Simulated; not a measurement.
The system is Te2W.

```
W Te
1.0
     3.49600    0.00000    0.00000
     0.00000    6.28200    0.00000
     0.00000    0.00000   14.07000
W Te
4 8
Direct
  0.00000 0.90050 0.50000
  0.50000 0.09950 0.00000
  0.50000 0.54140 0.51490
  0.00000 0.45860 0.01490
  0.50000 0.80020 0.36000
  0.00000 0.19980 0.86000
  0.00000 0.85170 0.11070
  0.50000 0.14830 0.61070
  0.50000 0.35590 0.15510
  0.00000 0.64410 0.65510
  0.00000 0.29410 0.40350
  0.50000 0.70590 0.90350
```

| Quantity | Value |
| --- | --- |
| Program | unnamed code |
| Task | relaxation of cell and atoms |
| Functional | revPBE |
| Dispersion | D3(BJ) |
| Potentials or basis | built-in PAW |
| Cutoff | 420 eV (not typed: the program's choice for these potentials) |
| k mesh | 8 × 5 × 2 |
| Occupations | fermi-dirac, width 0.05 eV |
| Spin | no spin polarisation |

At the start: volume 25.75 Å³/atom.

**Question.** Where does the relaxation end?

**Answer.** It ends after 7 steps and the volume is 23.76 Å³/atom (-7.7 %); space group Pmn2_1 (No. 31, to 0.05 Å).

Step by step:
| step | energy change (eV) | largest force (eV/Å) | volume (Å³) |
| --- | --- | --- | --- |
| 1 | 0.0000 | 0.2972 | 309.00 |
| 2 | -0.0355 | 0.5275 | 275.67 |
| 3 | -0.2565 | 0.0692 | 290.88 |
| 4 | -0.2913 | 0.0564 | 287.39 |
| 5 | -0.2999 | 0.0316 | 285.26 |
| 6 | -0.3005 | 0.0089 | 285.12 |
| 7 | -0.2956 | 0.0090 | 285.12 |

Final structure:
```
W Te
1.0
     3.47554    0.00000    0.00000
     0.00000    6.24643    0.00000
     0.00000    0.00000   13.13311
W Te
4 8
Direct
  0.00000 0.89100 0.49951
  0.50000 0.10900 0.99951
  0.50000 0.53479 0.51535
  0.00000 0.46521 0.01535
  0.50000 0.79453 0.34830
  0.00000 0.20547 0.84830
  0.00000 0.86017 0.11605
  0.50000 0.13983 0.61605
  0.50000 0.36294 0.16663
  0.00000 0.63706 0.66663
  0.00000 0.28549 0.39835
  0.50000 0.71451 0.89835
```

Caveat: the plane-wave basis is chosen anew once the cell has moved, so the energies of steps on either side of that aren't comparable; the PAW data sets come from PBE, with cores solved anew for the run's functional, which leaves a small shift of forces and pressure.

The revPBE+D3(BJ) cell relaxation behind this (12 atoms in its input) took 4.4 min of wall time on 4 threads of Intel Xeon at 2.7 GHz, with a peak memory of 1.5 GiB. Command: `dft run input.yaml --threads 4 --pin off --max-ram 11264MiB --backend cpu --events-out ev --progress --plain --runs-dir out`. The host was shared with other jobs. The program was a development build.
